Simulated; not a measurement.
## PbSe2: the effect of target pressure

The system is PbSe2.

```
Pb Se
1.0
    -3.23863    3.23863    3.90220
     3.23863   -3.23863    3.90220
     3.23863    3.23863   -3.90220
Pb Se
2 4
Cartesian
  0.0000 0.0000 5.8533
  0.0000 0.0000 1.9511
  2.3978 0.8409 0.0000
  0.8409 2.3978 3.9022
  2.3978 -0.8409 3.9022
  0.8409 4.0795 0.0000
```

The cell comes from a database or a generator and needn't be the stable form of this composition.

Alike in all runs:

| Item | Value |
| --- | --- |
| Program | unnamed code |
| Task | relaxation of cell and atoms |
| Functional | PBEsol |
| Potentials or basis | built-in PAW |
| Cutoff | 420 eV (not typed: the program's choice for these potentials) |
| k mesh | 6 × 6 × 6 |
| Occupations | fermi-dirac, width 0.05 eV |
| Spin | no spin polarisation |

Each run relaxes the cell or the atoms first.

```tsv
target pressure	relaxed volume (Å³/atom)
0 GPa	26.18
2 GPa	25.29
5 GPa	24.22
10 GPa	?
20 GPa	20.86
30 GPa	19.50
```

Question: What does the run with target pressure 10 GPa give?

Answer: Relaxed volume 22.82 Å³/atom.

Worked out: In Murnaghan's law V^(-B') rises as a straight line in P. The other rows fit best with B' = 3.8, V0 = 26.17 Å³/atom and B0 = 55 GPa, which gives 22.81 Å³/atom at 10 GPa, against the run's 22.82.

Caveats: the plane-wave basis is chosen anew once the cell has moved, so the energies of steps on either side of that aren't comparable; the PAW data sets come from PBE, with cores solved anew for the run's functional, which leaves a small shift of forces and pressure; the volume moved by over 15 % (some runs).

Cost: 6 timed runs behind this (PBEsol cell relaxation; inputs of 6 atoms) took 45 to 67 s of wall time each (median 51 s), on 2 threads of Arm Neoverse V1. Launch command: `dft run input.yaml --threads 2 --pin off --max-ram 5632MiB --backend cpu --events-out ev --progress --plain --runs-dir out`. The hosts were shared, and the program was a development build.
